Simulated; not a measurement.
# LaAg: properties at the relaxed cell

An exercise on one series of results from a longer session: the logs are not shown, and one member is left open.

Computed with an electronic-structure code (DFT PBE, scalar-relativistic, plane waves, PAW, unless a step's input says otherwise).

1 further run of the same task is left out (set aside as unsound or not needed).

**The starting structure**

It takes space group Pm-3m (No. 221, cubic). The conventional cell has a = 3.831 Å, b = 3.831 Å, c = 3.831 Å, α = 90.00°, β = 90.00°, γ = 90.00°. La (site symmetry m-3m) has 8 Ag at 3.32 Å as nearest neighbours. Around Ag (site symmetry m-3m) lie 8 La at 3.32 Å.

As a file:

```
CELL_PARAMETERS angstrom
3.83064 0.00000 0.00000
0.00000 3.83064 0.00000
0.00000 0.00000 3.83064
ATOMIC_POSITIONS crystal
La 0.50000 0.50000 0.50000
Ag 0.00000 0.00000 0.00000
```

It is the result of an earlier relaxation at this level (volume 28.11 Å³/atom; gap on the mesh: none (metal)).

The first run:

Contents of input.yaml:

```yaml
crystal:
  lattice:
    - [3.8306449812, 0.0, 0.0]
    - [0.0, 3.8306449812, 0.0]
    - [0.0, 0.0, 3.8306449812]
  atoms:
    - { symbol: La, position: [0.5, 0.5, 0.5] }
    - { symbol: Ag, position: [0.0, 0.0, 0.0] }
basis:
  ecutwfc: 420
kpoints:
  mp_grid: { grid: [12, 12, 12] }
  band_path:
    path:
      - [[0.0, 0.0, 0.0], [0.0, 0.5, 0.0], [0.5, 0.5, 0.0], [0.0, 0.0, 0.0], [0.5, 0.5, 0.5], [0.0, 0.5, 0.0]]
      - [[0.5, 0.5, 0.5], [0.5, 0.5, 0.0]]
    npoints: 14
hamiltonian:
  xc: pbe
scf:
  occupations: { method: gaussian, width: 0.1 }
  n_extra_bands: 6
output:
  forces: true
  stress: true
  eigenvalues: true
  populations: true
  dos: { projected: true, de: 0.02, nscf_kmesh: { grid: [18, 18, 18] } }
  bader: true
  write_density: true
  write_potential: true
  elf: true
  volumetric_format: npy
```

On the command line:

```console
> dft run input.yaml --threads 1 --pin off --max-ram 2560MiB --backend cpu --events-out ev --progress --plain --runs-dir out
```

Steps of the session up to this table: Electronic structure at the relaxed geometry; Relaxing with PBEsol; The cell under LDA; Relaxing with PBE+D3(BJ).

One of the session's tables, all rows but one given; the rest of the session is left out.

It belongs to the step «Relaxed cells side by side». 

```
functional  a (Å)  b (Å)  c (Å)  volume (Å³/atom)
       PBE  3.831  3.831  3.831             28.11
    PBEsol  3.753  3.753  3.753             26.42
       LDA  3.707  3.707  3.707             25.48
PBE+D3(BJ)      ?      ?      ?                 ?
```

Estimate the missing values for PBE+D3(BJ).

As computed: a (Å): 3.767; b (Å): 3.767; c (Å): 3.767; volume (Å³/atom): 26.72. In the column «a (Å)» it lies between PBEsol (3.753) and PBE (3.831).

Wall-clock times with 2 atoms in the input, where recorded: PBE single point, 41 s; PBE+D3(BJ) cell relaxation, 46 s; PBEsol cell relaxation, 46 s; LDA cell relaxation, 48 s; PBE cell relaxation, 60 s; PBE single point with spin-orbit coupling, 2.2 min. They ran on one thread of Arm Neoverse N1. Each time covers all that its run computed. The hosts were shared, and the program was a development build.
